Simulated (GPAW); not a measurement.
# PbS (Galena) (Fm-3m) in GPAW: settings compared

One crystal, PbS (Galena), is run at these levels: r2SCAN+D4, M06-L+D3; tasks: equation of state.

Everything below comes from runs of GPAW 26.7.0. Logs are shortened: lines on timing, memory, paths and dates and some standing lists are left out, and cuts for length are marked. The log counts tension as positive stress, the text compression.

## 1. The crystal as given

It takes space group Fm-3m (No. 225, cubic). The conventional cell has a = 5.931 Å, b = 5.931 Å, c = 5.931 Å, α = 90.00°, β = 90.00°, γ = 90.00°. Around Pb (site symmetry m-3m) lie 6 S at 2.97 Å. S (site symmetry m-3m) has 6 Pb at 2.97 Å as nearest neighbours.

## 2. Equation of state, r2SCAN+D4

File run.py:

```python
from ase.calculators.mixing import SumCalculator
from ase.eos import EquationOfState
from ase.io import Trajectory, read
from ase.units import GPa
from dftd4.ase import DFTD4
from gpaw import GPAW, PW

atoms = read('PbS.xyz')

traj = Trajectory('eos.traj', 'w')
volumes, energies = [], []
for x in [0.94, 0.96, 0.98, 1.0, 1.02, 1.04, 1.06]:
    a = atoms.copy()
    a.set_cell(atoms.cell * x**(1 / 3), scale_atoms=True)
    calc = GPAW(mode=PW(600),
                xc='MGGA_X_R2SCAN+MGGA_C_R2SCAN',
                kpts={'size': (6, 6, 6), 'gamma': True},
                occupations={'name': 'fermi-dirac', 'width': 0.05},
                nbands=19,
                convergence={'density': 1e-05, 'energy': 1e-05},
                maxiter=150,
                txt=f'eos-{x:.2f}.txt')
    a.calc = SumCalculator([calc, DFTD4(method='r2scan')])
    energies.append(a.get_potential_energy())
    volumes.append(a.get_volume())
    p = -a.get_stress()[:3].mean() / GPa
    calc.write(f'eos-{x:.2f}.gpw')
    traj.write(a)
    print(f'{x:.2f} {volumes[-1]:10.4f} A^3 {energies[-1]:14.6f} eV {p:9.3f} GPa', flush=True)

v0, e0, B = EquationOfState(volumes, energies, eos='birchmurnaghan').fit()
print(f'V0 = {v0:.4f} A^3, E0 = {e0:.6f} eV, B0 = {B / GPa:.2f} GPa')
```

File PbS.xyz:

```xyz
2
Lattice="0.0000000000 2.9657500000 2.9657500000 2.9657500000 0.0000000000 2.9657500000 2.9657500000 2.9657500000 0.0000000000" Properties=species:S:1:pos:R:3 pbc="T T T"
Pb     0.0000000000      0.0000000000      0.0000000000
S      2.9657500000      2.9657500000      2.9657500000
```

Potentials or basis: GPAW PAW data sets (gpaw-data 1.2.1), pw.

The run is started by

```
$ OMP_NUM_THREADS=1 python run.py
```

The program printed:

```text
__  _  _
 | _ |_)|_||  |
 |__||  | ||/\| - 26.7.0

Input parameters:
  mode=PW(ecut=600.0),
  convergence={'density': 1e-05, 'energy': 1e-05},
  kpts=MonkhorstPack(size=(6, 6, 6), gamma=True),
  maxiter=150,
  nbands=19,
  occupations=Occupations(name='fermi-dirac', width=0.05),
  xc=XC(name='MGGA_X_R2SCAN+MGGA_C_R2SCAN')

Diagonalizing LCAO Hamiltonian
Converting LCAO to pw mode

                S

       Pb

Atoms  # Å, Bohr magnetons
|   | symbol |        x |        y |        z |    initial magnetic moments |
|---|--------|----------|----------|----------|-----------------------------|
| 0 |     Pb | 0.000000 | 0.000000 | 0.000000 | ( 0.0000,  0.0000,  0.0000) |
| 1 |      S | 2.905208 | 2.905208 | 2.905208 | ( 0.0000,  0.0000,  0.0000) |

Unit cell  # Å
| periodic |        x |        y |        z |  lengths |    angles |
|----------|----------|----------|----------|----------|-----------|
|      yes | 0.000000 | 2.905208 | 2.905208 | 4.108584 | 60.000000 |
|      yes | 2.905208 | 0.000000 | 2.905208 | 4.108584 | 60.000000 |
|      yes | 2.905208 | 2.905208 | 0.000000 | 4.108584 | 60.000000 |

Number of symmetries: 48
Symmetry operations  # r_c * U_cc + t_c -> r_c
|    | kind |            matrix            |
|----|------|------------------------------|
|  0 |  σ   |  1, 0, 0,  1, 0,-1,  1,-1, 0 |
|  1 |  C2  |  1, 0, 0,  1,-1, 0,  1, 0,-1 |
|  2 |  E   |  1, 0, 0,  0, 1, 0,  0, 0, 1 |
|  3 |  σ   |  1, 0, 0,  0, 0, 1,  0, 1, 0 |
|  4 |  C4  |  1, 0,-1,  1, 0, 0,  1,-1, 0 |
|  5 |  S6  |  1, 0,-1,  1,-1, 0,  1, 0, 0 |
|  6 |  σ   |  1, 0,-1,  0, 1,-1,  0, 0,-1 |
|  7 |  C3  |  1, 0,-1,  0, 0,-1,  0, 1,-1 |
|  8 |  S6  |  1,-1, 0,  1, 0, 0,  1, 0,-1 |
|  9 |  C4  |  1,-1, 0,  1, 0,-1,  1, 0, 0 |
| 10 |  C3  |  1,-1, 0,  0,-1, 1,  0,-1, 0 |
| 11 |  σ   |  1,-1, 0,  0,-1, 0,  0,-1, 1 |
| 12 |  σ   |  0, 1, 0,  1, 0, 0,  0, 0, 1 |
| 13 |  C4  |  0, 1, 0,  0, 1,-1, -1, 1, 0 |
| 14 |  C3  |  0, 1, 0,  0, 0, 1,  1, 0, 0 |
| 15 |  S6  |  0, 1, 0, -1, 1, 0,  0, 1,-1 |
| 16 |  C2  |  0, 1,-1,  1, 0,-1,  0, 0,-1 |
| 17 |  σ   |  0, 1,-1,  0, 1, 0, -1, 1, 0 |
| 18 |  S4  |  0, 1,-1,  0, 0,-1,  1, 0,-1 |
| 19 |  C4  |  0, 1,-1, -1, 1, 0,  0, 1, 0 |
| 20 |  C3  |  0, 0, 1,  1, 0, 0,  0, 1, 0 |
| 21 |  σ   |  0, 0, 1,  0, 1, 0,  1, 0, 0 |
| 22 |  S6  |  0, 0, 1,  0,-1, 1, -1, 0, 1 |
| 23 |  C4  |  0, 0, 1, -1, 0, 1,  0,-1, 1 |
| 24 |  S4  |  0, 0,-1,  1, 0,-1,  0, 1,-1 |
| 25 |  C3  |  0, 0,-1,  0, 1,-1,  1, 0,-1 |
| 26 |  C2  |  0, 0,-1,  0,-1, 0, -1, 0, 0 |
| 27 |  S6  |  0, 0,-1, -1, 0, 0,  0,-1, 0 |
| 28 |  S4  |  0,-1, 1,  1,-1, 0,  0,-1, 0 |
| 29 |  C4  |  0,-1, 1,  0, 0, 1, -1, 0, 1 |
| 30 |  C2  |  0,-1, 1,  0,-1, 0,  1,-1, 0 |
| 31 |  σ   |  0,-1, 1, -1, 0, 1,  0, 0, 1 |
| 32 |  C3  |  0,-1, 0,  1,-1, 0,  0,-1, 1 |
| 33 |  S6  |  0,-1, 0,  0, 0,-1, -1, 0, 0 |
| 34 |  S4  |  0,-1, 0,  0,-1, 1,  1,-1, 0 |
| 35 |  C2  |  0,-1, 0, -1, 0, 0,  0, 0,-1 |
| 36 |  C2  | -1, 1, 0,  0, 1, 0,  0, 1,-1 |
| 37 |  S6  | -1, 1, 0,  0, 1,-1,  0, 1, 0 |
| 38 |  S4  | -1, 1, 0, -1, 0, 1, -1, 0, 0 |
| 39 |  C3  | -1, 1, 0, -1, 0, 0, -1, 0, 1 |
| 40 |  S6  | -1, 0, 1,  0, 0, 1,  0,-1, 1 |
| 41 |  C2  | -1, 0, 1,  0,-1, 1,  0, 0, 1 |
| 42 |  C3  | -1, 0, 1, -1, 1, 0, -1, 0, 0 |
| 43 |  S4  | -1, 0, 1, -1, 0, 0, -1, 1, 0 |
| 44 |  C2  | -1, 0, 0,  0, 0,-1,  0,-1, 0 |
| 45 |  i   | -1, 0, 0,  0,-1, 0,  0, 0,-1 |
| 46 |  σ   | -1, 0, 0, -1, 1, 0, -1, 0, 1 |
| 47 |  C2  | -1, 0, 0, -1, 0, 1, -1, 1, 0 |

BZ-sampling:
  Number of BZ points: 216
  Number of IBZ points: 16

  Monkhorst-Pack size: [6, 6, 6]
  Monkhorst-Pack shift: [0.08333333333333333, 0.08333333333333333, 0.08333333333333333]

K-points  # in reciprocal-cell coordinates
|     |                                coordinates |     weight |
|-----|--------------------------------------------|------------|
|   0 | (  0.00000000,   0.00000000,   0.00000000) | 0.00462963 |
|   1 | (  0.16666667,   0.16666667,   0.00000000) | 0.02777778 |
|   2 | (  0.16666667,   0.16666667,   0.16666667) | 0.03703704 |
|   3 | (  0.33333333,   0.16666667,   0.16666667) | 0.05555556 |
|   4 | (  0.33333333,   0.33333333,  -0.33333333) | 0.05555556 |
|   5 | (  0.33333333,   0.33333333,   0.00000000) | 0.02777778 |
|   6 | (  0.33333333,   0.33333333,   0.16666667) | 0.11111111 |
|   7 | (  0.33333333,   0.33333333,   0.33333333) | 0.03703704 |
|   8 | (  0.50000000,   0.33333333,  -0.33333333) | 0.11111111 |
|   9 | (  0.50000000,   0.33333333,  -0.16666667) | 0.05555556 |
| ... |                                            |            |
|  15 | (  0.50000000,   0.50000000,   0.50000000) | 0.01851852 |

Plane wave coefficients: 1660
Cutoff: 600.0 eV

Spin-components: 1 (collinear spins)
Bands:           19
Projectors:      11
Spin-degeneracy: 2
Datatype:        complex128

Parallelization:
  kpt:    1
  domain: 1
  band:   1

Density:
  Valence electrons: 20.0
  Components: 1
  Grid points: [24 24 24]
  Charge: 0.0  # |e|

Potential:
  Grid points: [24 24 24]

species:
  Pb:
    name:    Lead
    Z:       82.0
    valence: 14
    core:    68
    charge:  0.0  # [|e|]
    compensation charges:
      type: gauss
      rc: 0.38  # [Å]
      lmax: 2
    cutoffs:
      filter: 2.36  # [Å]
      core: 2.43  # [Å]
    projectors
    | kind |    occ | energy [eV] | rcut [Å] |
    |------|--------|-------------|----------|
    |   6s |  2.000 |     -11.969 |    1.259 |
    |   6p |  2.000 |      -3.506 |    1.275 |
    |   5d | 10.000 |     -21.211 |    1.217 |
    |    s |        |      15.243 |    1.259 |
    |    p |        |      23.705 |    1.275 |
    |    d |        |       6.001 |    1.217 |

    Using partial waves for Pb as LCAO basis

  S:
    name:    Sulfur
    Z:       16.0
    valence: 6
    core:    10
    charge:  0.0  # [|e|]
    compensation charges:
      type: gauss
      rc: 0.24  # [Å]
      lmax: 2
    cutoffs:
      filter: 1.77  # [Å]
      core: 1.66  # [Å]
    projectors
    | kind |    occ | energy [eV] | rcut [Å] |
    |------|--------|-------------|----------|
    |   3s |  2.000 |     -17.254 |    0.974 |
    |   3p |  4.000 |      -7.008 |    0.979 |
    |    s |        |       9.957 |    0.974 |
    |    p |        |      20.203 |    0.979 |
    |    d |        |       0.000 |    0.900 |

    Using partial waves for S as LCAO basis

Reference energy: -578132.083262  # eV

eigensolver:
  PPCG
  Converge bands: occupied
  niter=2

density mixing:
  MSR1-Mixer
  Pratt-step length: 0.05
  Maximum mixing coefficient: 0.75
  Old densities: 10
  SVD Regularization: 0.005
  Good broyden scale: 1.0
  Trust region scale: 1.0
  Backstep threshold: 4.0
  History deletion threshold: 6.0
  Fourier metric: weight=20.0, sigma=0.015

occupation numbers:
  Fermi-Dirac:
    width: 0.0500  # eV

poisson solver:
  ecut: 4800.0  # eV

xc functional:
  name: MGGA_X_R2SCAN+MGGA_C_R2SCAN with 2 nearest neighbor stencil

convergence criteria:
- Maximum integral of absolute [dens]ity change: 1e-05 electrons / valence electron
- Maximum [total energy] change in last 3 cyles: 1e-05 eV / valence electron
- Maximum integral of absolute [eigenst]ate change: 4e-08 eV^2 / valence electron
maximum number of iterations: 150

SCF iterations
|iter     | |      energy | eigst |  dens |
|---------|-|-------------|-------|-------|
|iter:   1| |  -34.099088 | -0.00 |       |
|iter:   2| |  -29.962703 | -0.99 | -1.21 |
|iter:   3| |-529246.608012 | +4.71 | -1.20 |
|iter:   4| |  -13.137643 | +1.49 | +1.70 |
|iter:   5| |  -30.168088 | +0.96 | -0.48 |
|iter:   6| |  -29.704362 | -1.02 | -1.43 |
|iter:   7| |  -29.707766 | -2.31 | -1.72 |
|iter:   8| |  -29.719145 | -2.55 | -2.15 |
|iter:   9| |  -29.720398 | -3.37 | -2.53 |
|iter:  10| |  -29.720346 | -4.39 | -2.79 |
|iter:  11| |  -29.720338c| -4.82 | -3.14 |
|iter:  12| |  -29.720340c| -6.43 | -4.12 |
|iter:  13| |  -29.720340c| -7.98c| -4.72 |
|iter:  14| |  -29.720340c| -8.22c| -5.28c|

Converged in 14 steps
Energy contributions relative to reference atoms: (reference = -578132.083262)

Energy contributions:
  Kinetic:          29.723248
  Coulomb:         -28.472719
  Zero:             -0.064814
  External:          0.000000
  Xc:              -30.905698
  Entropy:          -0.000714
  Spinorbit:         0.000000
  ----------------------------
  Free energy:     -29.720697
  Extrapolated:    -29.720340

dipole moment: (-24.533117, -24.533117, -24.533117)  # |e|*Ang

Fermi level: 7.290
Eigenvalues  # (at kpt = [0.000, 0.000, 0.000])
| band index |      eig [eV] | occ [0-2] |
|------------|---------------|-----------|
|          0 |       -10.583 |     2.000 |
|        ... |               |           |
|          2 |       -10.583 |     2.000 |
|          3 |       -10.578 |     2.000 |
|          4 |       -10.578 |     2.000 |
|          5 |        -7.823 |     2.000 |
|          6 |         1.085 |     2.000 |
|          7 |         4.311 |     2.000 |
[... 9 lines left out ...]
|         17 |        16.484 |     0.000 |
|         18 |        16.484 |     0.000 |

Gap: 0.299 eV
Transition (v -> c):
  (s=0, k=15, n=9, [0.50, 0.50, 0.50]) -> (s=0, k=15, n=10, [0.50, 0.50, 0.50])
No difference between direct/indirect transitions

Stress tensor  # eV/Ang^3
|         x |         y |         z |
|-----------|-----------|-----------|
| -0.034411 |  0.000000 |  0.000000 |
|  0.000000 | -0.034411 |  0.000000 |
|  0.000000 |  0.000000 | -0.034411 |

# Writing to eos-0.94.gpw (mode='')
```

It took 2.2 min on 1 thread of AMD EPYC 9R45 (Zen 5), shared host; peak memory 0.94 GiB.

What came out:

```
Equilibrium volume : 26.28 Å³/atom (rough: see the caveat)
Bulk modulus       : 56 GPa (rough)
```

Energy against volume, from the lowest point:
| volume (Å³/atom) | energy (meV/atom) |
| --- | --- |
| 24.521 | 24.36 |
| 25.042 | 11.48 |
| 25.564 | 3.52 |
| 26.086 | 0.00 |
| 26.607 | 0.48 |
| 27.129 | 4.37 |
| 27.651 | 10.69 |

Caveat: the PAW data sets were made with another functional, which shifts forces and pressure a little. Spin-orbit coupling is left out, which matters for the levels of Pb.

## 3. Equation of state, M06-L+D3

Edit run.py of step 2 so:

```diff
@@ -4,6 +4,6 @@
 from ase.units import GPa
-from dftd4.ase import DFTD4
+from dftd3.ase import DFTD3
 from gpaw import GPAW, PW
 
-atoms = read('PbS.xyz')
+atoms = read('POSCAR')
 
@@ -15,3 +15,3 @@
     calc = GPAW(mode=PW(600),
-                xc='MGGA_X_R2SCAN+MGGA_C_R2SCAN',
+                xc='M06-L',
                 kpts={'size': (6, 6, 6), 'gamma': True},
@@ -22,3 +22,3 @@
                 txt=f'eos-{x:.2f}.txt')
-    a.calc = SumCalculator([calc, DFTD4(method='r2scan')])
+    a.calc = SumCalculator([calc, DFTD3(method='m06l', damping='d3zero')])
     energies.append(a.get_potential_energy())
```

File POSCAR:

```
PbS
1.0
    0.0000000000      2.9657500000      2.9657500000
    2.9657500000      0.0000000000      2.9657500000
    2.9657500000      2.9657500000      0.0000000000
Pb S
1 1
Direct
    0.0000000000      0.0000000000      0.0000000000
    0.5000000000      0.5000000000      0.5000000000
```

Potentials or basis: GPAW PAW data sets (gpaw-data 1.2.1), pw.

The run is started by

```
$ OMP_NUM_THREADS=1 python run.py
```

Wall time 11 min (1 thread of Intel Xeon Platinum 8259CL at 2.50GHz (Skylake/Cascade Lake), shared host); peak memory 0.94 GiB.

The run converged. Its results:

```
Equilibrium volume : 27.91 Å³/atom (rough: see the caveat)
Bulk modulus       : 55 GPa (rough)
```

Energy against volume, from the lowest point:
| volume (Å³/atom) | energy (meV/atom) |
| --- | --- |
| 24.521 | 86.06 |
| 25.042 | 59.49 |
| 25.564 | 38.36 |
| 26.086 | 22.27 |
| 26.607 | 10.74 |
| 27.129 | 3.63 |
| 27.651 | 0.00 |

Caveat: the minimum lies near or beyond the end of the volumes run; the PAW data sets were made with another functional, which shifts forces and pressure a little. Spin-orbit coupling is left out, which matters for the levels of Pb.
